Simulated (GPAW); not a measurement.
The system is TiSeS.

```
Se Ti S
1.0
     3.48827    0.00000    0.00000
    -1.74413    3.02093    0.00000
     0.00000    0.00000    6.18189
Se Ti S
1 1 1
Direct
  0.66667 0.33333 0.24321
  0.33333 0.66667 0.98598
  0.00000 0.00000 0.77081
```

The cell comes from a database or a generator and needn't be the stable form of this composition.

Base run:

- Program: GPAW 26.7.0
- Functional: PBEsol
- Potentials or basis: PAW data sets generated in the run's folder for this functional
- Cutoff: 600 eV
- Basis: pw
- k mesh: 8 × 8 × 4
- Occupations: fermi-dirac, width 0.05 eV
- Spin: no spin polarisation
- Hubbard terms: Ti d U = 3 eV

Its results: pressure -0.8 GPa; largest force 0.148 eV/Å.

Problem. The run is repeated on the same cell with these changes: hubbard terms from Ti d U = 3 eV to Ti d U = 2 eV. What comes out?

Solution. Pressure -1.5 GPa; largest force 0.079 eV/Å.

Caveats: this functional lacks dispersion, which binds the layers, so the pressure and a relaxed spacing across them are unreliable; U without spin polarisation on a metal has little footing.

Timing: of two timed runs behind this (PBEsol+U band structure; inputs of 3 atoms), the shorter took 64 s of wall time and the longer 66 s, on one thread of Arm Neoverse V2. The hosts were shared, so the times are rough.
